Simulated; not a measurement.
An input and the part of its output that reports the observables at the nuclei.

The cell is a Materials Project structure (computed, not necessarily an observed phase).

```yaml
crystal:
  lattice:
    - [-4.0953796453, 4.0953796453, 4.0953796453]
    - [4.0953796453, -4.0953796453, 4.0953796453]
    - [4.0953796453, 4.0953796453, -4.0953796453]
  atoms:
    - { symbol: Hg, position: [0.92096125, 0.17096125, 0.75] }
    - { symbol: Hg, position: [0.25, 0.57903875, 0.32903875] }
    - { symbol: Hg, position: [0.32903875, 0.25, 0.57903875] }
    - { symbol: Hg, position: [0.75, 0.92096125, 0.17096125] }
    - { symbol: Hg, position: [0.17096125, 0.75, 0.92096125] }
    - { symbol: Hg, position: [0.57903875, 0.32903875, 0.25] }
    - { symbol: S, position: [0.5, 0.0, 0.92191798] }
    - { symbol: S, position: [0.0, 0.92191798, 0.5] }
    - { symbol: S, position: [0.57808202, 0.57808202, 0.57808202] }
    - { symbol: S, position: [0.92191798, 0.5, 0.0] }
    - { symbol: F, position: [0.5, 0.0, 0.436168] }
    - { symbol: F, position: [0.0, 0.436168, 0.5] }
    - { symbol: F, position: [0.436168, 0.5, 0.0] }
    - { symbol: F, position: [0.063832, 0.063832, 0.063832] }
kpoints:
  mp_grid: { grid: [4, 4, 4] }
scf:
  occupations: { method: fermi_dirac, width: 0.02 }
hamiltonian:
  xc: pbe
  pseudopotentials: { kind: paw }
output:
  forces: true
  stress: true
  populations: true
  efg:
    quadrupole_moments_barn: { Hg: 0.387, S: -0.0694 }
    contact_densities: true
```

```sh
dft run input.yaml --threads 1 --pin off --max-ram 2560MiB --backend cpu --events-out ev --progress --plain --runs-dir out
```

Of the output, the block on the nuclei alone is shown; the set-up, the SCF iterations, energies, forces and stress are cut. One atom of each set with nearly equal values is shown.

```
--- PAW observables at the nuclei: V_zz in 10²¹ V/m², potentials from the cell's mean, atoms counted from 1 ---
  atom   1  Hg V_zz =   -45.040232   η = 0.3805   by run symmetry: allowed   C_q = -421.4693 MHz
            electrostatic potential = -16789.296905 V   contact ρ = 14129205.063650 e/Å³
  atom   7  S  V_zz =    -3.006643   η = 0.0000   by run symmetry: allowed   C_q = +5.0454 MHz
            electrostatic potential = -1635.137692 V   contact ρ = 19771.609809 e/Å³
  atom  11  F  V_zz =    -2.210217   η = 0.0000   by run symmetry: allowed
            electrostatic potential = -742.937518 V   contact ρ = 3129.424389 e/Å³
```

The run took 14 s of wall time (14 s of CPU time) and 0.64 GiB at its peak, on 1 thread of Intel Xeon Platinum 8488C (Sapphire Rapids) (x86_64; 4 cores open to the job, memory cap 2.5 GiB, no GPU), a shared host with a load of 0.3 a core.

Spin–orbit coupling is left out, which by the program's warning shifts gradients at and beside heavy atoms such as Hg by some per cent, and by up to a factor of two.
